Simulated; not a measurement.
## FeAgS2: computed properties

Level of theory: DFT PBE, scalar-relativistic, plane waves, PAW.

Plane waves to 420 eV, a k mesh through Γ of 10×10×10 on the computed 8-atom cell and Gaussian smearing (0.10 eV); collinear spin from starting moments 1.63 1.63 0 0 0 0 0 0 μB.

The structure is relaxed at this level of theory with its symmetry kept. Whether it is the stable form of this composition wasn't checked.

The structure is tetragonal, space group I-42d (No. 122). Conventional cell: a = 5.564 Å, b = 5.564 Å, c = 10.107 Å, α = 90.00°, β = 90.00°, γ = 90.00°. Around Fe (site symmetry -4) lie 4 S at 2.16 Å. Around Ag (site symmetry -4) lie 4 S at 2.55 Å. S (site symmetry 2) has 2 Fe at 2.16 Å as nearest neighbours.

| Property | Result |
| --- | --- |
| Volume per atom | 19.56 Å³ |
| Formation energy from the elements' standard states (uncorrected) | -0.173 eV/atom |
| Kohn–Sham band gap | none (metal) |
| Density of states at the Fermi level | 5.75 states/eV per cell |
| Löwdin character within 0.5 eV of the Fermi level | Fe 3d 62 %, S 3p 26 %, unprojected 4 % |
| Bader charges (e) | Fe (2 in the cell) 0.82, Ag (2 in the cell) 0.44, S (4 in the cell) -0.63 |
| Total moment | 3.71 μB per cell |
| Site moments (μB; atoms counted from 1 over the whole cell) | Fe (atom 1) 1.48, Fe (atom 2) 1.48 |

The run saw a state lower than the one given here. Moments started parallel, and an antiferromagnetic order may lie lower.

Only this magnetic start was tried.

Cost: 1 run of about 8.8 core-minutes, on Intel Xeon 6975P-C (Granite Rapids) (shared hosts).